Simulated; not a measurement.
# NiPt (R-3m): further runs

One crystal, NiPt, is run at these levels: PBEsol; tasks: single point.

All numbers are computed with an electronic-structure code; they aren't measurements. Logs are shortened: lines on timing, memory, paths and dates and some standing lists are left out, and cuts for length are marked.

### 1 The structure

The structure is trigonal, space group R-3m (No. 166). Conventional cell: a = 2.707 Å, b = 2.707 Å, c = 12.689 Å, α = 90.00°, β = 90.00°, γ = 120.00°. Around Pt (site symmetry -3m) lie 6 Ni at 2.63 Å and 6 Pt at 2.71 Å. Ni (site symmetry -3m) has 6 Pt at 2.63 Å and 6 Ni at 2.71 Å as nearest neighbours.

The cell comes from a database or a generator and needn't be the stable form of this composition.

### 2 Single point, PBEsol, collinear spin, ferromagnetic start

The input, input.yaml:

```yaml
crystal:
  lattice:
    - [1.3535998424, 0.7815012334, 4.2296453483]
    - [-1.3535998424, 0.7815012334, 4.2296453483]
    - [0.0, -1.5630024668, 4.2296453483]
  atoms:
    - { symbol: Pt, position: [0.5, 0.5, 0.5] }
    - { symbol: Ni, position: [0.0, 0.0, 0.0], spin: 1.0 }
hamiltonian:
  xc: pbesol
  pseudopotentials: { kind: paw }
magnetization:
  spin_polarized: true
  initial_magnetization: 1.0
  spin_locking: { lock_magnetization: hard }
kpoints:
  mp_grid: { grid: [10, 10, 10] }
scf:
  occupations: { method: fermi_dirac, width: 0.05 }
  lower_state_search: "off"
output:
  forces: true
  stress: true
  eigenvalues: true
```

Potentials or basis: built-in PAW.

Command:

```sh
$ dft run input.yaml --threads 2 --pin off --max-ram 5632MiB --backend cpu --events-out ev --progress --plain --runs-dir out
```

The log of the run:

```text
Warning: output.stress: scf.convergence.dr2_threshold = 1e-7 eV (the SCF's general default) is looser than the 2e-10 eV advised for a printed stress (1e-10 eV for each atom of the cell: 2). What an SCF threshold leaves in a stress goes as its square root, and in the free energy as the threshold itself, and one threshold admits the most on a small cell: of the crystals measured, under no hybrid functional and no lock of the moments, on runs that ended without the residual-converged pass, on stresses that held no estimate of that error, the worst erred by over 100 MPa in a component at 1e-7 eV an atom and by under 5 at 1e-10. Set scf.convergence.dr2_threshold to 2e-10 eV or tighter. The threshold is an SCF's pass mark: one that does not reach it within its budget of iterations ends unconverged, or closes short of it on a stop that the run arms, and scf.convergence.dr2_threshold's page says what that costs each kind of run
Warning: RAYON_NUM_THREADS=2 ignored (pool sized by the plan → 2); use --threads N
basis.fft_grid_basis auto: the FFT boxes are laid along the combinations [[1, 0, -1], [0, 1, -1], [0, 0, 1]] of the cell's own vectors, 2.707, 2.707 and 4.509 Å long. The dense box has 20×20×32 points. Along the cell's own vectors, as sized, it would have 32×32×32, 2.56 times as many. Of the 12 symmetry operations that the crystal satisfies within crystal.symmetry.tolerance (time reversal apart; of a slab, those that keep its plane) the dense box along the cell's own vectors carries 12, and the one as laid loses 8 of those. basis.fft_grid_basis: typed keeps the cell's own vectors: state it where this run's energies or levels are differenced outside the engine with another run's, or held beside a run that keeps those vectors.
Engine: dft, x86_64-unknown-linux-gnu
Pseudopotentials: kind: paw
Pseudopotential: Pt, paw, valence charge 18, recommended cutoff 420 eV (normal), Pt.paw
Pseudopotential: Ni, paw, valence charge 18, recommended cutoff 420 eV (normal), Ni.paw
Functional definition: PBEsol
  exchange = pbesol_x
  correlation = pbesol_c
Crystal: 2 atoms, lattice volume = 26.846 Å³
Basis set: ecut = 420 eV, 537 PW (Γ), FFT grids on a1−a3, a2−a3, a3, exchange–correlation on 40×40×64 points (8 copies of the dense FFT grid, shifted against one another)
Bands: 23, of which v1, the nominal top of the filled ones, is band 18 counted from 1 (17 counted from 0)
Symmetry: 12 space group operations
Space group: R-3m (ITA 166), of the structure as read, at distance tolerance 3.0e-5 Å
Magnetic group: BNS 166.97 (UNI 1327), of the structure as read, at distance tolerance 3.0e-5 Å
k-points: 116 of 1000
Non-local potential: Pt, projectors of the file, l = 0: 3, l = 1: 2, l = 2: 2, l = 3: 1
Non-local potential: Ni, projectors of the file, l = 0: 3, l = 1: 2, l = 2: 3, l = 3: 1
PAW form: soft (Blöchl's): semilocal exchange-correlation on the pseudo side does not see the compensation charge
PAW frozen core: Pt, regenerated for the run's functional, and the local potential with it (the file was generated under x = pbe(κ = 0.804, μ = 0.2195149727645171), c = pbe(β = 0.06672455060314922))
PAW frozen core: Ni, regenerated for the run's functional, and the local potential with it (the file was generated under x = pbe(κ = 0.804, μ = 0.2195149727645171), c = pbe(β = 0.06672455060314922))
PAW one-centre angular grid: Pt, 590 points (default); XC on 64 Gauss nodes
PAW one-centre angular grid: Ni, 590 points (default); XC on 64 Gauss nodes
Initial density: superposition of atomic densities (chi_scale 0.1, normalization cell)
Starting moments: Σ|m| = 1 μB on 1 of 2 sites
[... 16 lines left out ...]
SCF iter  12: F=-18188.853571 eV  HF=-18188.853571 eV  |F-HF|=2.56e-8  |Δ(HF+E_count)|=   1.01e-7  Δρ=7.92e-6 (↑4.04e-6 ↓7.92e-6)  dr2=3.36e-8  dr2_m=2.97e-9  M=1.000 μB ∫|m|=1.093 μB  β_m=0.90  ethr=2.78e-10  ⟨swp⟩=4.4  Hψ=21531  notcnv=0
SCF iter  13: F=-18188.853571 eV  HF=-18188.853571 eV  |F-HF|=8.88e-9  |Δ(HF+E_count)|=  1.67e-10  Δρ=4.12e-6 (↑1.35e-6 ↓4.12e-6)  dr2=1.11e-8  dr2_m=8.32e-10  M=1.000 μB ∫|m|=1.093 μB  ethr=9.34e-11  ⟨swp⟩=2.0  Hψ=15761  notcnv=0
SCF 1 converged in 13 iterations: F = -18188.853571 eV  dr2 = 1.11e-8
SCF converged after 13 iterations
Stability checked in part: among states of this total moment the steps that led to this state did not find it unstable. No probe was made; neither looks for a lower state of another moment (fixed_total_moment; see scf.lower_state_search)
an eigenvalue changed by more than its tolerance at an iteration that met the thresholds in force, so the SCF went on 1 time: the last check found none over its tolerance
Magnetization: 1.0000 μB (18.5000 up, 17.5000 down)
Absolute magnetization: 1.0931 μB (∫|ρ↑−ρ↓|, with the PAW one-centre terms)
Spin contamination: 0.0203 ħ² per cell (⟨S²⟩ above its minimum at these occupations)
Per-site moments (μB) at R_I (Å): [(0.23343288261810943, 1.0847614118079374), (0.804127124423387, 1.0847614118079374)]
Free energy (F): -18188.853571 eV
Harris-Foulkes:  -18188.853571 eV  (|F-HF|=8.88e-9)
Internal energy: -18188.825452 eV  (E = F + TS)
E sigma→0 (E₀):  -18188.839511 eV
Entropy (-TS):   -0.028119 eV (-14.060 meV/atom)
Fermi energy:    20.258462 (↑ 20.250593, ↓ 20.266331) eV
--- Per-component energies (eV) ---
  E_band       = -429.945956
  E_kinetic    = 919.188459
  E_local      = -5086.950837  (includes V_loc(G=0)·N_el)
  E_nonlocal   = 842.118572
  E_hartree    = 2062.631329
  E_xc         = -344.168789
  E_vxc        = -410.870660  (∫ρ·V_xc dr)
  E_paw        = -10913.507454  (= ΣΔE_a)
  E_vpaw       = -818.696481  (= ΣTr[D̂ρ^β])
  E_aug_tail   = 0.000669  (compensation charges beyond the density's cutoff)
  E_ewald      = -5668.621671
  E_core_change = 0.484270  (= ΣΔE_core)
  E_smearing   = -0.028119  (= −TS)
  E_closure    = 0.000000  (closes the sum)
  Σ components = -18188.853571   (vs F -18188.853571, Δ=0.00e0)
--- Forces (eV/Å), atoms counted from 1 ---
  atom   1  Pt     0.00000000     0.00000000    -0.00000000
  atom   2  Ni    -0.00000000     0.00000000    -0.00000000
  max |Σ_I F_I| component: 7.15e-29 eV/Å
--- Stress (GPa, compression-positive) ---
       -7.200227       0.000000       0.000000
        0.000000      -7.200227      -0.000000
        0.000000      -0.000000      -6.947586
  P = ⅓ Tr σ = -7.1160 GPa (-71.160 kbar)
--- Band table (eV; the first three rows and the last of 232) ---
  k-point 0 ↑: bands = ["-82.9365", "-78.5391", "-43.5580", "-43.3939", "-43.3939", "-32.6696", "-32.5276", "-32.5276", "10.4255", "13.8055", "16.2931", "16.2931", "17.5627", "17.5627", "17.8435", "18.9237", "18.9237", "19.9233", "19.9233", "20.1729", "26.5059", "35.4662", "38.6787"]
  k-point 1 ↑: bands = ["-82.9358", "-78.5361", "-43.5571", "-43.4000", "-43.3954", "-32.6641", "-32.5732", "-32.5387", "10.8011", "14.0516", "16.0965", "16.5629", "17.2788", "17.6188", "17.9099", "18.6502", "18.8333", "18.9629", "19.8261", "21.8386", "26.5975", "35.8885", "37.4465"]
  k-point 2 ↑: bands = ["-82.9341", "-78.5282", "-43.5548", "-43.4161", "-43.3995", "-32.6916", "-32.6496", "-32.5677", "11.8239", "14.6163", "15.7979", "16.4581", "17.2593", "17.8072", "17.8853", "18.1024", "18.6849", "19.0978", "19.5792", "23.5494", "27.1119", "33.3330", "36.9682"]
  k-point 115 ↓: bands = ["-81.9553", "-78.4018", "-42.5896", "-42.4416", "-42.4416", "-32.4761", "-32.3777", "-32.3777", "11.6297", "14.0948", "16.2927", "16.6287", "16.6287", "18.4644", "19.0496", "19.0496", "19.0590", "19.0590", "19.6346", "19.6346", "33.1880", "36.0092", "36.3789"]
```

Run time: 5.1 s. Hardware: 2 threads of AMD EPYC 7R13 (Zen 3), shared host; peak memory 0.42 GiB.

What came out:

- Free energy: -18188.8536 eV
- Pressure: -7.1 GPa
- Net moment: 1.00 μB per cell
- Absolute moment: 1.09 μB per cell
- Site moments: Pt +0.23; Ni +0.80 μB

Stress tensor (GPa, compression positive):
```
-7.20  0.00  0.00
 0.00 -7.20  0.00
 0.00  0.00 -6.95
```

Caveat: the total moment is fixed, so each spin has its own Fermi level; the PAW data sets come from PBE, with cores solved anew for the run's functional, which leaves a small shift of forces and pressure; the thresholds are loose for stress.

### 3 Single point, PBEsol, collinear spin, ferromagnetic start

input.yaml: that of step 2 with these lines changed.

```diff
@@ -7,3 +7,3 @@
     - { symbol: Pt, position: [0.5, 0.5, 0.5] }
-    - { symbol: Ni, position: [0.0, 0.0, 0.0], spin: 1.0 }
+    - { symbol: Ni, position: [0.0, 0.0, 0.0], spin: 1.2 }
 hamiltonian:
@@ -13,3 +13,3 @@
   spin_polarized: true
-  initial_magnetization: 1.0
+  initial_magnetization: 1.2
   spin_locking: { lock_magnetization: hard }
@@ -24 +24,5 @@
   eigenvalues: true
+  write_density: true
+  write_potential: true
+  elf: true
+  volumetric_format: npy
```

Potentials or basis: built-in PAW.

Command:

```sh
$ dft run input.yaml --threads 2 --pin off --max-ram 5632MiB --backend cpu --events-out ev --progress --plain --runs-dir out
```

It took 5.6 s on 2 threads of AMD EPYC 7R13 (Zen 3), shared host; peak memory 0.44 GiB.

The run converged. Its results:

```yaml
Free_energy: -18188.8489 eV
Pressure: -6.6 GPa
Net_moment: 1.20 μB per cell
Absolute_moment: 1.29 μB per cell
Site_moments: Pt +0.35; Ni +0.88 μB
```

Stress tensor (GPa, compression positive):
```
-6.55  0.00  0.00
 0.00 -6.55  0.00
 0.00  0.00 -6.85
```

Caveat: the total moment is fixed, so each spin has its own Fermi level; the PAW data sets come from PBE, with cores solved anew for the run's functional, which leaves a small shift of forces and pressure; the thresholds are loose for stress. Spin-orbit coupling is left out, which matters for the levels of Pt.

### 4 Single point, PBEsol, collinear spin, ferromagnetic start

input.yaml: that of step 3 with these lines changed.

```diff
@@ -7,3 +7,3 @@
     - { symbol: Pt, position: [0.5, 0.5, 0.5] }
-    - { symbol: Ni, position: [0.0, 0.0, 0.0], spin: 1.2 }
+    - { symbol: Ni, position: [0.0, 0.0, 0.0], spin: 1.5 }
 hamiltonian:
@@ -13,3 +13,3 @@
   spin_polarized: true
-  initial_magnetization: 1.2
+  initial_magnetization: 1.5
   spin_locking: { lock_magnetization: hard }
@@ -24,5 +24 @@
   eigenvalues: true
-  write_density: true
-  write_potential: true
-  elf: true
-  volumetric_format: npy
```

Command:

```sh
$ dft run input.yaml --threads 2 --pin off --max-ram 5632MiB --backend cpu --events-out ev --progress --plain --runs-dir out
```

Run time: 4.4 s. Hardware: 2 threads of AMD EPYC 7R13 (Zen 3), shared host; peak memory 0.44 GiB.

Results (log left out):

```yaml
Free_energy: -18188.8022 eV
Pressure: -5.5 GPa
Net_moment: 1.50 μB per cell
Absolute_moment: 1.57 μB per cell
Site_moments: Pt +0.53; Ni +0.99 μB
```

Stress tensor (GPa, compression positive):
```
-5.33  0.00  0.00
 0.00 -5.33  0.00
 0.00  0.00 -5.94
```

Caveat: the total moment is fixed, so each spin has its own Fermi level; the PAW data sets come from PBE, with cores solved anew for the run's functional, which leaves a small shift of forces and pressure; the thresholds are loose for stress.

### 5 Single point, PBEsol, collinear spin, ferromagnetic start

input.yaml: that of step 4 with these lines changed.

```diff
@@ -7,3 +7,3 @@
     - { symbol: Pt, position: [0.5, 0.5, 0.5] }
-    - { symbol: Ni, position: [0.0, 0.0, 0.0], spin: 1.5 }
+    - { symbol: Ni, position: [0.0, 0.0, 0.0], spin: 2.0 }
 hamiltonian:
@@ -13,3 +13,3 @@
   spin_polarized: true
-  initial_magnetization: 1.5
+  initial_magnetization: 2.0
   spin_locking: { lock_magnetization: hard }
```

Command:

```sh
$ dft run input.yaml --threads 2 --pin off --max-ram 5632MiB --backend cpu --events-out ev --progress --plain --runs-dir out
```

Run time: 5.3 s. Hardware: 2 threads of AMD EPYC 7R13 (Zen 3), shared host; peak memory 0.44 GiB.

It converged, with:

```yaml
Free_energy: -18188.5008 eV
Pressure: -2.7 GPa
Net_moment: 2.00 μB per cell
Absolute_moment: 2.00 μB per cell
Site_moments: Pt +0.73; Ni +1.21 μB
```

Caveat: the total moment is fixed, so each spin has its own Fermi level; the PAW data sets come from PBE, with cores solved anew for the run's functional, which leaves a small shift of forces and pressure; the thresholds are loose for stress.

### 6 Summary

| fixed moment (μB) | pressure (GPa) | moment (μB) |
| --- | --- | --- |
| 1.0 | -7.1 | 1.00 |
| 1.2 | -6.6 | 1.20 |
| 1.5 | -5.5 | 1.50 |
| 2.0 | -2.7 | 2.00 |

Alike in all rows: task single point; level PBEsol; potentials or basis built-in PAW; spin collinear, ferromagnetic start; cell as given; k mesh 10 × 10 × 10; cutoff (eV) 420; smearing fermi-dirac 0.05 eV.

Caveats: the total moment is fixed, so each spin has its own Fermi level; the PAW data sets come from PBE, with cores solved anew for the run's functional, which leaves a small shift of forces and pressure; the thresholds are loose for stress.

Total energies depend on the potentials used, so only differences within one code and one set of settings carry meaning.
